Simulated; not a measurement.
# Choice of functional: CaS

```yaml
crystal:
  lattice:
    - [0.00000, 2.84300, 2.84300]
    - [2.84300, 0.00000, 2.84300]
    - [2.84300, 2.84300, 0.00000]
  atoms:
    - { symbol: Ca, position: [0.00000, 0.00000, 0.00000] }
    - { symbol: S, position: [0.50000, 0.50000, 0.50000] }
```

Atoms are numbered in the order listed.

The conventional cell has a = 5.686 Å, b = 5.686 Å, c = 5.686 Å, α = 90.00°, β = 90.00°, γ = 90.00°. Ca (atom 1) has 6 S at 2.84 Å as nearest neighbours. S (atom 2) has 6 Ca at 2.84 Å as nearest neighbours.

The cell is COD entry 1011236, as deposited and not checked against the literature; nothing was relaxed. It is an old determination, and later ones may differ.

One fixed cell is solved with several functionals by LAPW (all electrons), scalar-relativistically. A positive pressure means that the functional wants a larger cell.

Settings: a Γ-centred 7×7×7 k mesh, Fermi–Dirac smearing of 0.01 eV, basis error target 0.25 meV/atom, no spin polarisation.

Task: Order the settings by the pressure that they give at this fixed cell, lowest first.
A. PBE
B. LDA
C. PBEsol
D. r²SCAN

Result: B (-3.84 GPa), C (-1.64 GPa), D (0.32 GPa), A (0.79 GPa).

| setting | P (GPa) | gap over the k mesh and a high-symmetry path (eV) | lowest level at Γ above −25 eV, from the valence-band top or, without a gap, the Fermi level (eV) |
| --- | --- | --- | --- |
| PBE | 0.79 | 2.35 | -20.17 |
| LDA | -3.84 | 2.14 | -20.03 |
| PBEsol | -1.64 | 2.23 | -20.05 |
| r²SCAN | 0.32 | 2.79 | -20.82 |

Time and hardware: 4 timed runs behind this (inputs of 2 atoms) took 6.5 to 14 s of wall time each, on one thread of Arm Neoverse V1 or Intel Xeon Platinum 8488C (Sapphire Rapids). Launch command: `dft run input.yaml --threads 1 --pin off --max-ram 2048MiB --backend cpu --events-out ev --progress --plain --runs-dir out`. The hosts were shared, so the times are rough. The program was a development build.
